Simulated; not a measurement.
What a change of settings does to a run on SrMg$_{2}$Sb$_{2}$

The cell is COD entry 7221201, as deposited and not checked against the literature; nothing was relaxed.

First run: DFT, PBE, PAW with the program's default frozen-core files, scalar-relativistic.

Command: `dft run input.yaml --threads 2 --pin off --max-ram 6144MiB --backend cpu --events-out ev --progress --plain --runs-dir out` The run took 32 s on 2 threads of Arm Neoverse V1, with other jobs on the host.

```yaml
crystal:
  lattice:
    - [4.7000002608, 0.0, 0.0]
    - [-2.3500001304, 4.0703196236, 0.0]
    - [0.0, 0.0, 7.83]
  atoms:
    - { symbol: Sr, position: [0.0, 0.0, 0.0] }
    - { symbol: Mg, position: [0.3333333333, 0.6666666667, 0.6286] }
    - { symbol: Mg, position: [0.6666666667, 0.3333333333, 0.3714] }
    - { symbol: Sb, position: [0.3333333333, 0.6666666667, 0.2571] }
    - { symbol: Sb, position: [0.6666666667, 0.3333333333, 0.7429] }
kpoints:
  mp_grid: { grid: [8, 8, 4] }
  band_path:
    path:
      - [0.0, 0.0, 0.0]
      - [0.5, 0.0, 0.0]
      - [0.3333333333, 0.3333333333, 0.0]
      - [0.0, 0.0, 0.0]
      - [0.0, 0.0, 0.5]
      - [0.5, 0.0, 0.5]
      - [0.3333333333, 0.3333333333, 0.5]
      - [0.0, 0.0, 0.5]
      - [0.5, 0.0, 0.5]
    npoints: 14
scf:
  occupations: { method: fermi_dirac, width: 0.03 }
hamiltonian:
  xc: pbe
  pseudopotentials: { kind: paw }
output:
  forces: true
  stress: true
  eigenvalues: true
  efg: { contact_densities: true }
  populations: true
  bader: true
  dos: { projected: true, de: 0.2, e_range: [-14, 8] }
  write_density: true
  write_potential: true
  elf: true
  volumetric_format: npy
```

Result: converged; pressure 1.12 GPa; largest force 0.076 eV/Å; gap on the k mesh 0.98 eV; 7 SCF iterations.

No spin–orbit coupling, which matters for the heavy atoms here.

The input is then changed:

```diff
@@ -11,5 +11,5 @@
     - { symbol: Sb, position: [0.6666666667, 0.3333333333, 0.7429] }
 kpoints:
-  mp_grid: { grid: [8, 8, 4] }
+  mp_grid: { grid: [8, 8, 4], shift: [0.5, 0.5, 0.5] }
   band_path:
     path:
@@ -26,7 +26,8 @@
 scf:
   occupations: { method: fermi_dirac, width: 0.03 }
+  mixing: { preconditioner: local_kerker }
 hamiltonian:
   xc: pbe
-  pseudopotentials: { kind: paw }
+  pseudopotentials: { kind: nc }
 output:
   forces: true
@@ -35,9 +36,3 @@
   efg: { contact_densities: true }
   populations: true
-  bader: true
-  dos: { projected: true, de: 0.2, e_range: [-14, 8] }
-  write_density: true
-  write_potential: true
-  elf: true
-  volumetric_format: npy
```

Problem. What does the second run give?

Solution. It was refused before any iteration. The program says:
```
Error: output.efg without hamiltonian.pseudopotentials.kind: paw|paw_fr|all_electron or hamiltonian.pseudopotentials.kind: all_electron — the all-electron EFG reconstruction needs the PAW one-centre densities; drop the efg request, or set kind: paw (paw_fr under spin-orbit coupling) (under a functional that reads the kinetic-energy density, kind: paw is refused in some combinations and carries risks of its own in the rest: see hamiltonian.xc for the refusals and hamiltonian.pseudopotentials.kind for the risks, both in the input reference; kind: paw is refused beside gw.static_remainder)
```
